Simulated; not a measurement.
**AlN with arsenic replacing N — gradients around a point defect**

Defect: arsenic replacing N, neutral cell, 48 atoms; a supercell of AlN (wurtzite type, P6_3mc) built from an entry of the Crystallography Open Database (COD), with the ions relaxed around the defect (PBE).

```xyz
48
Lattice="9.3390 0.0000 0.0000 -3.1130 5.3919 0.0000 0.0000 0.0000 9.9620" Properties=species:S:1:pos:R:3 pbc="T T T"
Al   -0.0004    1.7960   -0.4518
Al   -0.0060    1.7957    4.9338
Al   -1.5287    4.5088   -0.0093
Al   -1.5800    4.4779    5.0182
Al    3.1007    1.7842   -0.0115
Al    3.1407    1.8085    5.0176
Al    1.5475    4.4947   -0.0056
Al    1.5950    4.5216    5.0118
Al    6.2429    1.7920    0.0022
Al    6.1966    1.8223    5.0125
Al    4.6635    4.5033    0.0089
Al    4.6646    4.4469    5.0069
Al    1.7516    0.8104    2.6195
Al    1.5920    0.8795    7.3852
Al    0.0445    3.8236    2.6186
Al    0.0097    3.6394    7.3849
Al    4.6829    0.9462    2.4887
Al    4.6775    0.9092    7.5035
Al    3.0765    3.5416    2.4849
Al    3.1165    3.5911    7.5027
Al    7.5191    0.7342    2.6294
Al    7.7398    0.8714    7.3790
Al    6.2448    3.6119    2.4744
Al    6.2234    3.5947    7.5122
As   -0.0472    1.7777    1.8086
N    -0.0019    1.7980    6.8859
N    -1.5223    4.5088    1.9079
N    -1.5857    4.4738    6.8736
N     3.1513    1.7750    1.8937
N     3.1410    1.8102    6.8877
N     1.5997    4.5651    1.9097
N     1.5953    4.5192    6.8849
N     6.1839    1.8149    1.9028
N     6.2006    1.8219    6.8865
N     4.6176    4.4164    1.9123
N     4.6707    4.4534    6.8848
N     1.5982    0.8822    4.4904
N     1.6073    0.8727    9.2526
N     0.0156    3.6450    4.4906
N     0.0100    3.6541    9.2558
N     4.6725    0.9105    4.3895
N     4.6753    0.9063    9.3867
N     3.1044    3.5815    4.3877
N     3.1060    3.5871    9.3939
N     7.7264    0.8631    4.4986
N     7.7264    0.8613    9.2525
N     6.2279    3.5977    4.3784
N     6.2360    3.6038    9.4107
```

Atom numbers follow the list; atoms alike are taken as one site, whose name carries the number of the first.

The defect sits at fractional position (0.1049, 0.3297, 0.1815).

Method: Kohn–Sham DFT, PBE, plane waves and PAW, scalar-relativistic, 420 eV cutoff, Γ-centred 3×4×2 k-points, Fermi–Dirac smearing 0.01 eV.

Conventions: |V_zz| ≥ |V_yy| ≥ |V_xx|, η = (V_xx − V_yy)/V_zz, C_Q = eQV_zz/h.

Moments used: Q(75As) = 311.0 mb; Q(27Al) = 146.6 mb; Q(14N) = 20.44 mb.

The last gradient column comes from a run on the pure host: its own cell of 4 atoms at the same lattice, PBE, 12×12×7 k-points, ions relaxed with PBE. Small differences can come from the two k-meshes. Its pressure is 4 GPa.

(1) List the sites by distance from the defect with their parameters.

Results:

(1) The run is not spin-polarised.

| site | atoms alike | distance (Å) | V_zz (10²¹ V/m²) | η | C_Q (MHz) | V_zz (η) in the pure host |
| --- | --- | --- | --- | --- | --- | --- |
| As | 1 | 0.00 | -4.37 | 0.98 | -32.9 | N -0.017 (0.00) |
| Al13 | 1 | 2.20 | -0.61 | 0.70 | -2.18 | 0.48 (0.00) |
| Al15 | 1 | 2.20 | -0.65 | 0.54 | -2.32 | 0.48 (0.00) |
| Al21 | 1 | 2.21 | 1.15 | 0.88 | 4.06 | 0.48 (0.00) |
| Al1 | 1 | 2.26 | 2.61 | 0.03 | 9.25 | 0.48 (0.00) |
| N46 | 1 | 3.10 | -1.62 | 0.56 | -0.800 | -0.017 (0.00) |
| N27 | 1 | 3.11 | -3.00 | 0.42 | -1.48 | -0.017 (0.00) |
| N33 | 1 | 3.11 | -1.82 | 0.43 | -0.902 | -0.017 (0.00) |
| Al2 | 1 | 3.13 | 1.62 | 0.05 | 5.74 | 0.48 (0.00) |
| N32 | 1 | 5.84 | -0.50 | 0.40 | -0.245 | -0.017 (0.00) |
| Al18 | 1 | 6.34 | -0.15 | 0.95 | -0.516 | 0.48 (0.00) |

The nearest sites are listed, then the nearest (where missing) and the farthest of each element: 11 of 48 sites, with |V_zz| up to 1.61 on the others.

Against the pure host, among the host's own atoms, the gradient tensor moves most on N27 at 3.11 Å, by 3.00 along its most changed direction (V_zz from -0.017 to -3.00); on Al18, the farthest listed (6.34 Å), it moves by 0.56. On Al13, Al15 and Al21 the largest value lies along another axis than in the host, so the two V_zz can't be compared directly.

The impurity has 4 Al at 2.20–2.26 Å; also 1 Al at 3.13 Å.

The defect repeats with the cell of 48 atoms, so it feels its images. N27, N32 and Al18 lie about as near to a second image as to the first, so V_zz and η there (zeros too) aren't those beside a lone defect. The shape of the repeated cell lowers the symmetry of the defect's site from 3m to 1, so η and the spread among like neighbours partly reflect the cell. The cell keeps the host's lattice, and with the defect in it the PBE pressure is 11 GPa. Where η is near 1 the sign of V_zz means little.

Time and hardware: of two timed runs behind this (inputs of 4 to 48 atoms), the shorter needed 25 s of wall time and the longer 6.7 min, on one thread of Arm Neoverse N1 or Intel Xeon Platinum 8488C (Sapphire Rapids). Launch command: `dft run input.yaml --threads 1 --pin off --max-ram 3072MiB --backend cpu --events-out ev --progress --plain --runs-dir out`. The machines were shared with other jobs. The program was a development build.
